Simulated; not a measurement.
**SiC with La replacing Si, one structure, two calculations**

Cell: a supercell of SiC (zinc blende type, F-43m) built from a structure deposited in the COD, with the ions relaxed around the defect (PBE).

```cif
data_LaSi26C27
_symmetry_space_group_name_H-M 'F-43m'
_symmetry_Int_Tables_number 216
_cell_length_a 13.0740
_cell_length_b 13.0740
_cell_length_c 13.0740
_cell_angle_alpha 90.000
_cell_angle_beta 90.000
_cell_angle_gamma 90.000
loop_
_atom_site_label
_atom_site_type_symbol
_atom_site_symmetry_multiplicity
_atom_site_Wyckoff_symbol
_atom_site_fract_x
_atom_site_fract_y
_atom_site_fract_z
La La 4 a 0.0000 0.0000 0.0000
Si2 Si 48 h 0.1686 0.9980 0.1686
Si5 Si 16 e 0.3329 0.8329 0.1671
Si9 Si 16 e 0.6666 0.6666 0.3334
Si15 Si 24 f 0.5000 0.6669 0.5000
C28 C 16 e 0.0992 0.9008 0.0992
C29 C 24 g 0.2500 0.9170 0.2500
C33 C 48 h 0.5832 0.7505 0.4168
C41 C 16 e 0.4166 0.5834 0.4166
C54 C 4 c 0.7500 0.2500 0.7500
```

One atom of each set is listed; the run and its k-mesh use a cell of 54 atoms with edges of 9.24, 9.24, 9.24 Å.

First run. Method: Kohn–Sham DFT, PBE, plane waves and PAW, scalar-relativistic, 420 eV cutoff, Γ-centred 3×3×3 k-points, Fermi–Dirac smearing 0.01 eV, cell charge -1.

```csv
site,V_zz (10²¹ V/m²),η
La,0.00,–
Si2,1.99,0.27
Si5,0.32,0.00
Si9,-0.068,0.00
Si15,-0.16,0.79
C28,-2.24,0.00
C29,-1.12,0.06
C33,0.16,0.43
```

Second run. The same atoms and settings, except that the functional is r2SCAN and the cutoff is 500 eV.

Problem. Given the first result, estimate the second.

Solution. 

| site | V_zz | η | change of V_zz |
| --- | --- | --- | --- |
| La | 0.00 | – | 0.00 |
| Si2 | 2.03 | 0.27 | +0.04 |
| Si5 | 0.34 | 0.00 | +0.02 |
| Si9 | -0.050 | 0.00 | +0.02 |
| Si15 | -0.16 | 0.85 | 0.00 |
| C28 | -2.46 | 0.00 | -0.22 |
| C29 | -1.19 | 0.04 | -0.07 |
| C33 | 0.16 | 0.25 | 0.00 |

The largest change of V_zz is on C28, from -2.24 to -2.46. In per cent, |V_zz| changes by +2 on Si, +6 to +10 on C (all sites that start above 0.5). Where |V_zz| stays above 0.1, η moves most on C33, from 0.43 to 0.25. Other sites with |V_zz| of 0.02 or less aren't listed.

The defect repeats with the cell of 54 atoms, so it feels its images: sites between two images don't show the values beside a lone defect, and zeros or small values of η there can come from the images' arrangement. The relaxation keeps the site symmetry -43m of the start, so the impurity can't leave its site; a start off the site could end lower. A uniform background compensates the cell's charge. Without spin–orbit coupling (the program notes it for La) the gradients can shift by some per cent, and by up to a factor of two, as the program warns.
For the first run: With a gap of 0.7 eV on this mesh, small gradients can still move by 0.1 × 10²¹ V/m² or more as the k-mesh gets denser. The cell keeps the host's lattice, where the PBE pressure is 9 GPa (in a charged cell this depends on the convention for the mean potential).
For the second run: With a gap of 1.0 eV on this mesh, small gradients can still move by 0.1 × 10²¹ V/m² or more as the k-mesh gets denser. The cell keeps the host's lattice, where the r2SCAN pressure is 6 GPa (in a charged cell this depends on the convention for the mean potential).

Of two timed runs behind this (inputs of 54 atoms), the shorter needed 2.5 min of wall time and the longer 4.1 min, on one thread of AMD EPYC 7R43 (Zen 3). Launch command: `dft run input.yaml --threads 1 --pin off --max-ram 3072MiB --backend cpu --events-out ev --progress --plain --runs-dir out`. The machines were shared, so the times are rough. The program was a development build.
